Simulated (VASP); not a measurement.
The system is CaNiH3.

```
CELL_PARAMETERS angstrom
3.55100 0.00000 0.00000
0.00000 3.55100 0.00000
0.00000 0.00000 3.55100
ATOMIC_POSITIONS crystal
Ni 0.00000 0.00000 0.00000
Ca 0.50000 0.50000 0.50000
H 0.00000 0.00000 0.50000
H 0.00000 0.50000 0.00000
H 0.50000 0.00000 0.00000
```

| Item | Value |
| --- | --- |
| Program | VASP 6.6.1 |
| Task | single point |
| Functional | PBE |
| Potentials or basis | VASP PAW PBE potentials, release 64 (Ni, Ca_sv, H) |
| Cutoff | 520 eV |
| k mesh | 8 × 8 × 8 |
| Occupations | fermi-dirac, width 0.05 eV |
| Spin | collinear spin, ferromagnetic start |
| Starting moments | [1.0, 0.0, 0.0, 0.0, 0.0] μB |

On this cell: pressure -1.6 GPa; largest force zero by symmetry; net moment 0.00 μB per cell; band gap on the k mesh none (metal or under the smearing width).

The same run follows on a disturbed copy (atoms moved at random, drawn with an rms of 0.05 Å):

```
Ni Ca H
1.0
     3.55100    0.00000    0.00000
     0.00000    3.55100    0.00000
     0.00000    0.00000    3.55100
Ni Ca H
1 1 3
Direct
  0.99970 0.99682 0.99678
  0.50591 0.49039 0.49695
  0.99313 0.99409 0.50366
  0.99933 0.49696 0.00361
  0.52014 0.00711 0.99499
```

Task: What changes?

Result: The energy (extrapolated to zero smearing) moves by +3.5 meV/atom; pressure -1.4 GPa; largest force 0.315 eV/Å; net moment 0.00 μB per cell; band gap on the k mesh none (metal or under the smearing width).

Forces in eV/Å, atoms in the order of the input:
```
Ni   0.140  0.006  0.071
Ca  -0.039  0.105  0.032
H    0.124  0.004 -0.085
H    0.069 -0.004 -0.047
H   -0.294 -0.111  0.030
```

Stress tensor (GPa, compression positive):
```
-1.19 -0.04 -0.01
-0.04 -1.57  0.00
-0.01  0.00 -1.51
```

Run times: of two timed runs behind this (PBE single point; inputs of 5 atoms), the shorter needed 75 s of wall time and the longer 8.8 min, on one MPI rank of Intel Xeon Platinum 8488C (Sapphire Rapids). Launch command: `mpirun -np 1 vasp_std > vasp.out`. The hosts were shared, so the times are rough.
